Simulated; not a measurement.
Input and command of a calculation (plane waves; scalar-relativistic PAW potentials unless the input names others):

```yaml
crystal:
  lattice:
    - [-3.298019518, -2.6544405806, 0.0]
    - [0.0, 0.0, -5.1960695524]
    - [6.5960390359, -10.6177623223, -1.5588208657]
  atoms:
    - { symbol: H, position: [0.640237103, 0.1465075961, 0.1534685515] }
    - { symbol: H, position: [0.3069037696, 0.0465075961, 0.4868018848] }
    - { symbol: H, position: [0.9735704363, -0.0534924039, 0.8201352182] }
    - { symbol: H, position: [0.0264295637, 0.438578727, 0.8465647818] }
    - { symbol: H, position: [0.6930962304, 0.638578727, 0.1798981152] }
    - { symbol: H, position: [0.359762897, 0.538578727, 0.5132314485] }
    - { symbol: Br, position: [0.5086888958, 0.9601435041, 0.0876944479] }
    - { symbol: Br, position: [0.1753555625, 0.8601435041, 0.4210277812] }
    - { symbol: Br, position: [0.8420222291, 0.7601435041, 0.7543611146] }
    - { symbol: Br, position: [0.1579777709, 0.2127501729, 0.9123388854] }
    - { symbol: Br, position: [0.8246444375, 0.4127501729, 0.2456722188] }
    - { symbol: Br, position: [0.4913111042, 0.3127501729, 0.5790055521] }
basis:
  ecutwfc: 420
kpoints:
  mp_grid: { grid: [5, 5, 2] }
hamiltonian:
  xc: pbesol
scf:
  occupations: { method: tetrahedron_uncorrected }
output:
  forces: true
  eigenvalues: true
  stress: true
```

```bash
dft run input.yaml --threads 2 --pin off --max-ram 5120MiB --backend cpu --events-out ev --progress --plain --runs-dir out
```

Abridged log:
```
Basis set: ecut = 420 eV, 5337 PW (Γ), exchange–correlation on 60×72×180 points (8 copies of the dense FFT grid, shifted against one another)
Bands: 37, of which v1, the nominal top of the filled ones, is band 24 counted from 1 (23 counted from 0)
Symmetry: 1 space group operations
k-points: 26 of 50 (time reversal used)
SCF iter   1: F=—  HF=-16515.381549 eV  |F-HF|=—  |Δ(HF+E_count)|=         —  Δρ=3.30e-3  dr2=1.89e-2  ethr=1.77e-3  ⟨swp⟩=9.2  Hψ=5795  notcnv=0  defer=24
SCF iter   2: F=—  HF=-16515.379852 eV  |F-HF|=—  |Δ(HF+E_count)|=   1.70e-3  Δρ=1.47e-3  dr2=3.61e-3  ethr=3.95e-5  ⟨swp⟩=2.8  Hψ=1717  notcnv=0  defer=193
SCF iter   3: F=—  HF=-16515.380352 eV  |F-HF|=—  |Δ(HF+E_count)|=   5.00e-4  Δρ=3.27e-4  dr2=2.58e-4  ethr=7.51e-6  ⟨swp⟩=2.5  Hψ=1441  notcnv=0  defer=193
SCF iter   4: F=—  HF=-16515.380479 eV  |F-HF|=—  |Δ(HF+E_count)|=   1.26e-4  Δρ=6.38e-5  dr2=1.46e-5  ethr=5.38e-7  ⟨swp⟩=2.7  Hψ=1399  notcnv=0  defer=193
SCF iter   5: F=—  HF=-16515.380492 eV  |F-HF|=—  |Δ(HF+E_count)|=   1.38e-5  Δρ=1.46e-5  dr2=1.01e-6  ethr=3.05e-8  ⟨swp⟩=3.0  Hψ=1558  notcnv=0  defer=193
SCF iter   6: F=—  HF=-16515.380494 eV  |F-HF|=—  |Δ(HF+E_count)|=   1.61e-6  Δρ=4.57e-6  dr2=1.10e-7  ethr=2.08e-10  ⟨swp⟩=10.1  Hψ=5115  notcnv=0
SCF iter   7: F=-16515.380494 eV  HF=-16515.380494 eV  |F-HF|=8.07e-9  |Δ(HF+E_count)|=   8.46e-8  Δρ=1.46e-6  dr2=1.29e-8  ethr=2.08e-10  ⟨swp⟩=5.0  Hψ=3028  notcnv=0
SCF 1 converged in 7 iterations: F = -16515.380494 eV  dr2 = 1.29e-8
SCF converged after 7 iterations
Free energy (F): -16515.380494 eV
Harris-Foulkes:  -16515.380494 eV  (|F-HF|=8.07e-9)
Internal energy: -16515.380494 eV  (E = F + TS)
E sigma→0 (E₀):  -16515.380494 eV
Fermi energy:    -0.389156 eV
--- Forces (eV/Å), atoms counted from 1 ---
  atom   1  H     -0.01430374    -0.04170658    -0.04288304
  atom   2  H      0.00092839    -0.01051136    -0.00967916
  atom   3  H     -0.01098602     0.01575009    -0.02399067
  atom   4  H     -0.02349941     0.13535774     0.12164282
  atom   5  H      0.01831900     0.04675170    -0.07671937
  atom   6  H      0.00077036    -0.00608772     0.00773400
  atom   7  Br     0.28552590    -0.79543423     0.52780477
  atom   8  Br    -0.00099912     0.01020131     0.00082928
  atom   9  Br     0.01948208     0.03767549    -0.05297537
  atom  10  Br    -0.26092161     0.61559342    -0.53998268
  atom  11  Br    -0.01327338    -0.01272681     0.08742444
  atom  12  Br    -0.00104126     0.00514029     0.00078679
--- Stress (GPa, compression-positive) ---
        0.534979      -0.021632       0.223763
       -0.021632       1.451848      -0.692931
        0.223763      -0.692931       0.291536
  P = ⅓ Tr σ = 0.7595 GPa (7.595 kbar)
```

Apart from outputs and empty bands, the input differs from a reference run on usual settings in scf.occupations.width: 0.05 → not typed; scf.occupations.method: "gaussian" → "tetrahedron_uncorrected". The reference, at the same geometry (not necessarily relaxed), gave pressure 0.76 GPa, largest force 0.996 eV/Å, gap on the mesh 4.58 eV. This run converged in 7 SCF iterations (reference: 7) with an energy at zero smearing within 0.01 meV/atom of the reference's, pressure 0.76 GPa, largest force 0.996 eV/Å, gap on the mesh 4.58 eV.

The run took 2.9 s on 2 threads of AMD EPYC 9R45 96-Core Processor (Zen 5) (shared host), peak memory 0.58 GiB.